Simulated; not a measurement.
## KCl with Ag replacing K — gradients around a point defect

Defect: Ag replacing K, neutral cell, 54 atoms; a supercell of KCl (rock salt type, Fm-3m) built from a structure deposited in the COD, with the ions relaxed around the defect (PBE).

```
CELL_PARAMETERS angstrom
0.00000 9.43941 9.43941
9.43941 0.00000 9.43941
9.43941 9.43941 0.00000
ATOMIC_POSITIONS crystal
Ag 0.00000 0.00000 0.00000
K 0.00000 0.00000 0.33057
K 0.00000 0.00000 0.66943
K 0.00000 0.33057 0.00000
K 0.00034 0.33322 0.33322
K 0.00000 0.33057 0.66943
K 0.00000 0.66943 0.00000
K 0.00000 0.66943 0.33057
K 0.99966 0.66678 0.66678
K 0.33057 0.00000 0.00000
K 0.33322 0.00034 0.33322
K 0.33057 0.00000 0.66943
K 0.33322 0.33322 0.00034
K 0.33322 0.33322 0.33322
K 0.33129 0.33129 0.66871
K 0.33057 0.66943 0.00000
K 0.33129 0.66871 0.33129
K 0.33129 0.66871 0.66871
K 0.66943 0.00000 0.00000
K 0.66943 0.00000 0.33057
K 0.66678 0.99966 0.66678
K 0.66943 0.33057 0.00000
K 0.66871 0.33129 0.33129
K 0.66871 0.33129 0.66871
K 0.66678 0.66678 0.99966
K 0.66871 0.66871 0.33129
K 0.66678 0.66678 0.66678
Cl 0.16676 0.16676 0.16676
Cl 0.16676 0.16676 0.49973
Cl 0.15623 0.15623 0.84377
Cl 0.16676 0.49973 0.16676
Cl 0.16635 0.50000 0.50000
Cl 0.16635 0.50000 0.83365
Cl 0.15623 0.84377 0.15623
Cl 0.16635 0.83365 0.50000
Cl 0.15623 0.84377 0.84377
Cl 0.49973 0.16676 0.16676
Cl 0.50000 0.16635 0.50000
Cl 0.50000 0.16635 0.83365
Cl 0.50000 0.50000 0.16635
Cl 0.50000 0.50000 0.50000
Cl 0.50000 0.50000 0.83365
Cl 0.50000 0.83365 0.16635
Cl 0.50000 0.83365 0.50000
Cl 0.50027 0.83324 0.83324
Cl 0.84377 0.15623 0.15623
Cl 0.83365 0.16635 0.50000
Cl 0.84377 0.15623 0.84377
Cl 0.83365 0.50000 0.16635
Cl 0.83365 0.50000 0.50000
Cl 0.83324 0.50027 0.83324
Cl 0.84377 0.84377 0.15623
Cl 0.83324 0.83324 0.50027
Cl 0.83324 0.83324 0.83324
```

Atom numbers follow the list; atoms alike are taken as one site, whose name carries the number of the first.

The defect sits at fractional position (0.0000, 0.0000, 0.0000).

The numbers come from a DFT calculation (PBE, plane waves and PAW, scalar-relativistic, 420 eV cutoff, Γ-centred 2×2×2 k-points, Fermi–Dirac smearing 0.01 eV).

Conventions: |V_zz| ≥ |V_yy| ≥ |V_xx|, η = (V_xx − V_yy)/V_zz, C_Q = eQV_zz/h.

Moments used: Q(35Cl) = -81.12 mb; Q(39K) = 60.30 mb. A dash for C_Q marks nuclei without such a moment.

Task: List the sites by distance from the defect with their parameters.

Result: The run is not spin-polarised.

| site | atoms alike | distance (Å) | to the next image (Å) | V_zz (10²¹ V/m²) | η | C_Q (MHz) |
| --- | --- | --- | --- | --- | --- | --- |
| Ag | 1 | 0.00 | 13.35 | 0.00 | – | – |
| Cl30 | 6 | 2.95 | 11.46 | 3.69 | 0.00 | -7.23 |
| K2 | 12 | 4.41 | 8.94 | -0.39 | 0.93 | -0.569 |
| Cl28 | 8 | 5.45 | 9.44 | -0.094 | 0.00 | 0.183 |
| K15 | 6 | 6.25 | 9.96 | 0.54 | 0.00 | 0.781 |
| Cl32 | 12 | 7.03 | 7.03 | 0.34 | 0.17 | -0.672 |
| K5 | 8 | 7.71 | 7.71 | 0.005 | 0.00 | 0.008 |
| Cl41 | 1 | 9.44 | 9.44 | 0.00 | – | 0 |

In the pure host every site is cubic and has no gradient, so all of these come from the defect and its images; values under about 0.05 can also be noise of the relaxation.

The impurity has 6 Cl at 2.95 Å.

The defect repeats with the cell of 54 atoms, so it feels its images. Cl32, K5 and Cl41 lie about as near to a second image as to the first, so V_zz and η there (zeros too) aren't those beside a lone defect. The relaxation keeps the site symmetry m-3m of the start, so the impurity can't leave its site; a start off the site could end lower. Without spin–orbit coupling (the program notes it for Ag) the gradients can shift by some per cent, and by up to a factor of two, as the program warns. Where η is near 1 the sign of V_zz means little.

A run of the calculation behind this (54 atoms in its input) needed 2 min of wall time on 4 threads of Arm Neoverse V2, with a peak memory of 6.4 GiB. The command was `dft run input.yaml --threads 4 --pin off --max-ram 8192MiB --backend cpu --events-out ev --progress --plain --runs-dir out`. The machine was shared, so the time is rough. The program was a development build.
